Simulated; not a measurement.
SnTePbSe:

```
Pb Te Sn Se
1.0
     2.23693    1.29149    7.30731
    -2.23693    1.29149    7.30731
     0.00000   -2.58299    7.30731
Pb Te Sn Se
1 1 1 1
Direct
  0.00526 0.00526 0.00526
  0.24749 0.24749 0.24749
  0.49527 0.49527 0.49527
  0.75198 0.75198 0.75198
```

The cell comes from a database or a generator and needn't be the stable form of this composition.

```yaml
Program: an electronic-structure code
Task: single point
Functional: PBE
Potentials_or_basis: built-in PAW
Cutoff: "420 eV (not typed: the program's choice for these potentials)"
k_mesh: 7 × 7 × 7
Occupations: fermi-dirac, width 0.05 eV
Spin: no spin polarisation
```

On this cell: pressure -0.3 GPa; largest force 0.073 eV/Å; band gap on the k mesh 0.30 eV, direct.

The same run follows on a disturbed copy (atoms moved at random, drawn with an rms of 0.05 Å):

```
Pb Te Sn Se
1.0
     2.23693    1.29149    7.30731
    -2.23693    1.29149    7.30731
     0.00000   -2.58299    7.30731
Pb Te Sn Se
1 1 1 1
Direct
  0.00591 0.00473 0.00428
  0.26058 0.22787 0.25732
  0.49463 0.49555 0.49875
  0.74801 0.76835 0.74310
```

What does the disturbed cell give?

The energy moves by +5.5 meV/atom; pressure -0.2 GPa; largest force 0.301 eV/Å; band gap on the k mesh 0.32 eV, direct.

Forces in eV/Å, atoms in the order of the input:
```
Pb   0.016 -0.022  0.160
Te  -0.254  0.154 -0.048
Sn   0.032 -0.015 -0.159
Se   0.206 -0.117  0.046
```

Stress tensor (GPa, compression positive):
```
-0.24 -0.01 -0.10
-0.01 -0.21  0.04
-0.10  0.04 -0.11
```

Caveats: odd divisions of the mesh miss points on the zone boundary, where band edges often lie, so the gap on the mesh can be too wide; spin-orbit coupling is left out, which as a rule narrows the gap of such compounds by several tenths of an eV.

A k mesh can miss the band edges.

Of two timed runs behind this (PBE single point; inputs of 4 atoms), the shorter took 9.3 s of wall time and the longer 49 s, on 2 threads of Arm Neoverse V2. Launch command: `dft run input.yaml --threads 2 --pin off --max-ram 5120MiB --backend cpu --events-out ev --progress --plain --runs-dir out`. The hosts were shared with other jobs. The program was a development build.
